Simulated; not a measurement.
**MnSe: the effect of functional**

MnSe:

```
CELL_PARAMETERS angstrom
0.00000 2.92927 2.92927
2.92927 0.00000 2.92927
2.92927 2.92927 0.00000
ATOMIC_POSITIONS crystal
Se 0.75000 0.75000 0.75000
Mn 0.00000 0.00000 0.00000
```

The cell isn't the ideal one: volume scaled by 1.02.

Alike in all runs:

* Program: an electronic-structure code
* Task: single point
* Potentials or basis: built-in PAW
* k mesh: 8 × 8 × 8
* Occupations: fermi-dirac, width 0.05 eV
* Spin: collinear spin, ferromagnetic start
* Starting moments: [0.0, 4.0] μB

```csv
functional,cutoff,gap on the mesh (eV),pressure (GPa),moment (μB)
LDA,420 eV (not typed: the program's choice for these potentials),none,-3.8,4.84
PBEsol,420 eV (not typed: the program's choice for these potentials),none,-1.2,4.90
r2SCAN,500 eV (not typed: the program's choice for these potentials),?,?,?
```

**Question.** What does the run with functional r2SCAN give?

**Answer.** gap on the mesh 0.64 eV; pressure 1.9 GPa; moment 5.00 μB.

Caveats: a cell with one magnetic atom can't hold antiferromagnetic order, which such compounds often take; the PAW data sets come from PBE, with cores solved anew for the run's functional, which leaves a small shift of forces and pressure; semilocal functionals often make such compounds metallic where correlation or magnetic order opens a gap, which also shifts bond lengths (some runs); the magnetic or orbital state may not be the lowest (some runs).

A k mesh can miss the band edges.

A gap of «none» marks a metal or a gap under the smearing width.

Wall time of the runs with 2 atoms in the input: PBEsol single point, 5 s on 2 threads of Arm Neoverse V2; LDA single point, 5.5 s on 2 threads of Arm Neoverse V1; r2SCAN single point, 19 s on one thread of Intel Xeon at 2.3 GHz. The times give a sense of scale, and aren't a controlled comparison. The hosts were shared, so the times are rough. The program was a development build.
